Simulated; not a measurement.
Crystal: EuO.

```
Eu O
1.0
     0.00000    2.57195    2.57195
     2.57195    0.00000    2.57195
     2.57195    2.57195    0.00000
Eu O
1 1
Direct
  0.00000 0.00000 0.00000
  0.50000 0.50000 0.50000
```

```yaml
Program: an electronic-structure code
Task: relaxation of cell and atoms
Functional: BLYP
Dispersion: D3(BJ)
Potentials_or_basis: built-in PAW
Cutoff: "420 eV (not typed: the program's choice for these potentials)"
k_mesh: 9 × 9 × 9
Occupations: fermi-dirac, width 0.05 eV
Spin: collinear spin, ferromagnetic start
Starting_moments: "[7.0, 0.0] μB"
```

At the start: volume 17.01 Å³/atom.

**Question.** How do energy, volume and symmetry change on relaxing?

**Answer.** It ends after 7 steps and the volume is 15.84 Å³/atom (-6.9 %); space group Fm-3m (No. 225, to 0.05 Å); moment 6.90 μB per cell.

Step by step:
| step | energy change (eV) | largest force (eV/Å) | volume (Å³) |
| --- | --- | --- | --- |
| 1 | 0.0000 | 0.0000 | 34.03 |
| 2 | -0.0528 | 0.0000 | 32.01 |
| 3 | -0.0544 | 0.0000 | 31.74 |
| 4 | -0.0543 | 0.0000 | 31.76 |
| 5 | -0.0487 | 0.0000 | 31.76 |
| 6 | -0.0490 | 0.0000 | 31.68 |
| 7 | -0.0486 | 0.0000 | 31.68 |

Final structure:
```
Eu O
1.0
     0.00000    2.51140    2.51140
     2.51140    0.00000    2.51140
     2.51140    2.51140    0.00000
Eu O
1 1
Direct
  0.00000 0.00000 0.00000
  0.50000 0.50000 0.50000
```

Caveat: the plane-wave basis is chosen anew once the cell has moved, so the energies of steps on either side of that aren't comparable; the pressure holds a Pulay correction of +0.6 GPa for the finite cutoff; a cell with one magnetic atom can't hold antiferromagnetic order, which such compounds often take; without U or exact exchange the f levels are misplaced, which can close gaps and shift moments and volumes; pairwise dispersion overbinds metals, which lowers pressure and volume; the PAW data sets come from PBE, with cores solved anew for the run's functional, which leaves a small shift of forces and pressure.

Timing: the BLYP+D3(BJ) cell relaxation behind this (2 atoms in its input) took 10 s (wall time) on 2 threads of Arm Neoverse V2, with a peak memory of 0.35 GiB. Command: `dft run input.yaml --threads 2 --pin off --max-ram 5632MiB --backend cpu --events-out ev --progress --plain --runs-dir out`. The host was shared, so the time is rough. The program was a development build.
